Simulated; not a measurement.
## K2SnCl6: reading a single point

```yaml
crystal:
  lattice:
    - [0.00000, 5.02901, 5.02901]
    - [5.02901, 0.00000, 5.02901]
    - [5.02901, 5.02901, 0.00000]
  atoms:
    - { symbol: Sn, position: [0.00000, 0.00000, 0.00000] }
    - { symbol: K, position: [0.25000, 0.25000, 0.25000] }
    - { symbol: K, position: [0.75000, 0.75000, 0.75000] }
    - { symbol: Cl, position: [0.75500, 0.24500, 0.24500] }
    - { symbol: Cl, position: [0.24500, 0.75500, 0.24500] }
    - { symbol: Cl, position: [0.24500, 0.75500, 0.75500] }
    - { symbol: Cl, position: [0.75500, 0.24500, 0.75500] }
    - { symbol: Cl, position: [0.24500, 0.24500, 0.75500] }
    - { symbol: Cl, position: [0.75500, 0.75500, 0.24500] }
```

Single point with r2SCAN, no spin polarisation. Cutoff 500 eV, PAW datasets, 5×5×5 Γ-centred k mesh, gaussian filling (width 0.0775 eV).

Contacts: Sn–Cl at 2.46 Å: least valence density 0.48 e/Å³ and ELF 0.37 there. K–Cl at 3.56 Å: least valence density 0.03 e/Å³ and ELF 0.01 there, so no covalent bond. These are pseudo-fields; inside the PAW spheres they differ from the all-electron ones.
Electronic structure: The gap is 2.78 eV, direct at the points sampled. A semilocal functional usually gives too small a gap.
Formation energy: -1.72 eV an atom against the elements' usual phases (free molecules for gases, crystals otherwise, with no correction for O₂ or N₂), so it is bound against them; other compounds may still compete. Relaxing would lower it.
Band edges: Within 0.7 eV of the edges, the states project mainly on Cl p (99 %) below the gap and on Cl p (49 %) and Sn s (42 %) above it.

Origin: a database entry at a rescaled volume. 

The run behind this (9 atoms in its input) took 80 s on one thread (processor not recorded). The program was a development build.
